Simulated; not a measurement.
Crystal: PbS.

```xyz
4
Lattice="2.0800 -5.9913 0.0000 2.0800 5.9913 0.0000 0.0000 0.0000 4.2793" Properties=species:S:1:pos:R:3 pbc="T T T"
Pb    2.0800    4.4268    1.0698
Pb    2.0800   -4.4268    3.2095
S     2.0800    1.7399    1.0698
S     2.0800   -1.7399    3.2095
```

Measurements of this composition are mostly on another form, of space group No. 225.

Program: an electronic-structure code. Alike in all runs: task band structure; potentials or basis all-electron LAPW, scalar-relativistic; no spin polarisation; cell as given; k mesh 7 × 7 × 6; cutoff (eV) 202; smearing fermi-dirac 0.05 eV; basis error allowed 0.002 eV/atom.

Q: Order these runs on this cell by their pressure, lowest first.
A. level LDA
B. level r2SCAN
C. level PBEsol

A: A (-3.5 GPa), C (-1.9 GPa), B (0.0 GPa).

Cost: 3 timed runs behind this (inputs of 4 atoms) took 30 to 39 s of wall time each, on 2 threads of AMD EPYC 7R13 (Zen 3). The hosts were shared with other jobs. The program was a development build.
